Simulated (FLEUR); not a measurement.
TiPd3: equation of state with r2SCAN

Crystal: TiPd3.

```xyz
4
Lattice="3.8200 0.0000 0.0000 0.0000 3.8200 0.0000 0.0000 0.0000 3.8200" Properties=species:S:1:pos:R:3 pbc="T T T"
Pd    1.9100    1.9100    0.0000
Pd    1.9100    0.0000    1.9100
Pd    0.0000    1.9100    1.9100
Ti    0.0000    0.0000    0.0000
```

| Quantity | Value |
| --- | --- |
| Program | FLEUR MaX-R8.1 (later development tree) |
| Task | equation of state |
| Functional | r2SCAN |
| Potentials or basis | all-electron |
| Basis | FLAPW |
| Kmax | 4.28 1/bohr |
| k mesh | 7 × 7 × 7 |
| Occupations | fermi-dirac, width 0.05 eV |
| Spin | no spin polarisation |
| Gmax | 13.3 1/bohr |
| Muffin-tin radii | Pd 2.29, Ti 2.29 bohr |
| lmax | Pd 9, Ti 9 |
| lnonsphr | Pd 9, Ti 9 |
| Local orbitals a species | Pd 5, Ti 5 |

| Property | Result |
| --- | --- |
| Equilibrium volume | 14.75 Å³/atom (rough: see the caveat) |
| Bulk modulus | 203 GPa (rough) |

Energy against volume, from the lowest point:
| volume (Å³/atom) | energy (meV/atom) |
| --- | --- |
| 13.100 | 145.56 |
| 13.378 | 96.75 |
| 13.936 | 31.55 |
| 14.493 | 2.98 |
| 14.772 | 0.00 |

Caveat: the minimum lies near or beyond the end of the volumes run; the meta-GGA is that of a development version, with a GGA for the radial functions and cores and without core tails.
